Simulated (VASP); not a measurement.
A calculation with VASP 6.6.1 of Ta2C (ASE script, structure by space group and Wyckoff sites):

File run.py:

```python
from ase.calculators.vasp import Vasp
from ase.dft.bandgap import bandgap
from ase.spacegroup import crystal

atoms = crystal(
    ['Ta', 'C'],
    basis=[[0.6666666667, 0.3333333333, 0.74799], [0.0, 0.0, 0.0]],
    spacegroup=164,
    setting=1,
    cellpar=[3.1059, 3.1059, 4.9464, 90.0, 90.0, 120.0],
    primitive_cell=True,
)
calc = Vasp(
    directory='calc',
    xc='rpbe',
    pp='PBE',
    setups='recommended',
    prec='Accurate',
    encut=520,
    ediff=1e-07,
    ismear=0,
    sigma=0.05,
    lreal=False,
    lasph=True,
    nelm=80,
    algo='Normal',
    isif=2,
    lwave=False,
    lcharg=False,
    kpts=[10, 10, 6],
    gamma=True,
    nbands=20,
)
atoms.calc = calc

print('energy (eV):', atoms.get_potential_energy())
print('free energy (eV):', atoms.get_potential_energy(force_consistent=True))
print('forces (eV/A):')
print(atoms.get_forces())
print('stress (eV/A^3, Voigt):', atoms.get_stress())
print('Fermi level (eV):', calc.get_fermi_level())
gap, top, bottom = bandgap(calc)
print('band gap (eV):', gap, 'from (spin, k, band)', top, 'to', bottom)
```

Potentials or basis: VASP PAW PBE potentials, release 64 (Ta_pv, C).

Command:

```sh
$ python run.py
```

Task: Write the same calculation in another form: native input, structure from a POSCAR.

Result: As run:

The input INCAR:

```
ALGO     = Normal         # electronic algorithm
EDIFF    = 1E-6           # SCF threshold, eV
ENCUT    = 520            # plane-wave cutoff, eV
GGA      = RP             # functional
ISIF     = 2              # what is computed and relaxed
ISMEAR   = 0              # smearing method
LASPH    = True           # aspherical terms in the spheres
LCHARG   = False          # write CHGCAR
LREAL    = False          # projectors in reciprocal space
LWAVE    = False          # write WAVECAR
NBANDS   = 20             # bands
NELM     = 60             # most SCF steps
PREC     = Accurate       # precision mode
SIGMA    = 0.05           # smearing width, eV
```

The input KPOINTS:

```
k-points
0
Gamma
  10 10 6
```

File POSCAR:

```
Ta2C
1.0
    3.1059000000      0.0000000000      0.0000000000
   -1.5529500000      2.6897883016      0.0000000000
    0.0000000000      0.0000000000      4.9464000000
Ta C
2 1
Cartesian
    1.5529500002      0.8965961004      3.6998577360
   -0.0000000002      1.7931922012      1.2465422640
    0.0000000000      0.0000000000      0.0000000000
```

Potentials or basis: VASP PAW PBE potentials, release 64 (Ta_pv, C).

Command:

```bash
$ cat potpaw_PBE.64/Ta_pv/POTCAR potpaw_PBE.64/C/POTCAR > POTCAR
$ mpirun -np 1 vasp_std > vasp.out
```

Both were run:

|  | ASE script, structure by space group and Wyckoff sites | native input, structure from a POSCAR |
| --- | --- | --- |
| Pressure | 8.1 GPa | 8.1 GPa |
| Largest force | 0.302 eV/Å | 0.302 eV/Å |
| Band gap on the k mesh | none (metal or under the smearing width) | none (metal or under the smearing width) |

Keys that steer only the numerical path or the files written may differ.

Caveat: the PAW data sets were made with another functional, which shifts forces and pressure a little.

Cost: of two timed runs behind this (RPBE single point; inputs of 3 atoms), the shorter took 36 s of wall time and the longer 42 s, on one MPI rank of Intel Xeon Platinum 8488C (Sapphire Rapids). The hosts were shared with other jobs.
